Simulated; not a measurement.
Runs of the program on EuZn2P2. It takes space group P-3m1 (No. 164, trigonal). The conventional cell has a = 4.064 Å, b = 4.064 Å, c = 6.911 Å, α = 90.00°, β = 90.00°, γ = 120.00°. Around Eu (site symmetry -3m) lie 6 P at 3.00 Å. Zn (site symmetry 3m) is surrounded by 4 P at 2.44 to 2.51 Å. P (site symmetry 3m) is surrounded by 4 Zn at 2.44 to 2.51 Å. The cell is a database's computed one.

```csv
task,level,cell,cutoff (eV),points for each segment of the path,gap on the mesh (eV),pressure (GPa),moment (μB),relaxed volume (Å³/atom),largest force (eV/Å)
band structure,RPBE,as given,420,14,none,3.0,7.00,-,(b)
relaxation of cell and atoms,r2SCAN+D3(BJ),relaxed,500,-,-,0.0,7.00,19.26,-
relaxation of cell and atoms,SVWN5,relaxed,420,-,none,0.0,6.97,(a),-
single point,PBE,as given,300,-,none,0.8,7.00,-,0.23
```

Alike in all rows: potentials or basis built-in PAW; spin collinear, ferromagnetic start; k mesh 8 × 8 × 4; smearing fermi-dirac 0.05 eV.

Q: Fill in the values left out.

A: (a) 18.17; (b) 0.24.

Caveats: spin-orbit coupling is left out, which moves the levels of the heavy elements; a cell with one magnetic atom can't hold antiferromagnetic order, which such compounds often take; without U or exact exchange the f levels are misplaced, which can close gaps and shift moments and volumes; the PAW data sets come from PBE, with cores solved anew for the run's functional, which leaves a small shift of forces and pressure (some runs); the plane-wave basis is chosen anew once the cell has moved, so the energies of steps on either side of that aren't comparable (some runs); the magnetic or orbital state may not be the lowest (some runs); the dispersion damping was fitted for another functional or another form of the correction (some runs).

A k mesh can miss the band edges, and the runs leave out spin-orbit coupling on Eu.

A gap of «none» marks a metal or a gap under the smearing width.

Wall time of the runs with 5 atoms in the input: PBE single point, 7.7 s; RPBE band structure, 23 s; SVWN5 cell relaxation, 51 s; r2SCAN+D3(BJ) cell relaxation, 2 min. They ran on 2 threads of Arm Neoverse V2. Launch command: `dft run input.yaml --threads 2 --pin off --max-ram 5120MiB --backend cpu --events-out ev --progress --plain --runs-dir out`. The times give a sense of scale, and aren't a controlled comparison. The hosts were shared, so the times are rough. The program was a development build.
